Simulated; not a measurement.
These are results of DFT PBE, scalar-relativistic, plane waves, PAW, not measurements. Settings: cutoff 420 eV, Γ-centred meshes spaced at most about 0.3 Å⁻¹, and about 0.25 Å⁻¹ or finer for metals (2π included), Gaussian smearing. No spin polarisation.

All energies are static (0 K, no zero-point motion).

Compare these two cells of BiS2, each relaxed at this level.

A.

```
CELL_PARAMETERS angstrom
-2.78376 2.78376 5.24193
2.78376 -2.78376 5.24193
2.78376 2.78376 -5.24193
ATOMIC_POSITIONS crystal
Bi 0.15341 0.15341 0.00000
Bi 0.84659 0.84659 0.00000
S 0.40002 0.90002 0.50000
S 0.09998 0.59998 0.50000
S 0.59998 0.09998 0.50000
S 0.90002 0.40002 0.50000
```

B.

```
CELL_PARAMETERS angstrom
-3.31794 3.31794 3.05031
3.31794 -3.31794 3.05031
3.31794 3.31794 -3.05031
ATOMIC_POSITIONS crystal
Bi 0.75000 0.25000 0.50000
Bi 0.00000 0.00000 0.00000
S 0.87500 0.62500 0.25000
S 0.37500 0.62500 0.75000
S 0.37500 0.62500 0.25000
S 0.37500 0.12500 0.75000
```

Question: Which would you expect to be lower, and how large is the difference?

Answer: A is lower, by 0.39 eV/atom. A has space group I4/mmm (No. 139), 27.1 Å³/atom and no gap on its mesh; B has space group I4_1/amd (No. 141), 22.4 Å³/atom and no gap. Counting S atoms around Bi (those within 1.25 times the shortest such distance or 1.15 times the sum of covalent radii), A and B both have Bi 4. A holds S–S pairs (shortest 2.10 Å); in B the shortest S–S distance is 2.80 Å. Both come from invented guesses. The lowest form computed isn't among them: it has space group C2/m (No. 12), 25.7 Å³/atom, is reached from a Materials Project cell and lies 298 meV/atom below the best shown.

No dispersion correction is applied, so the spacing and binding between layers, chains or molecules are poorly described (I4/mmm), and this can change margins and order among such cells. These runs have no spin–orbit coupling, which can matter for Bi. Cells relaxed within their symmetry can be saddle points. Some candidate types were left out of the draw beforehand, so a known form may be missing.
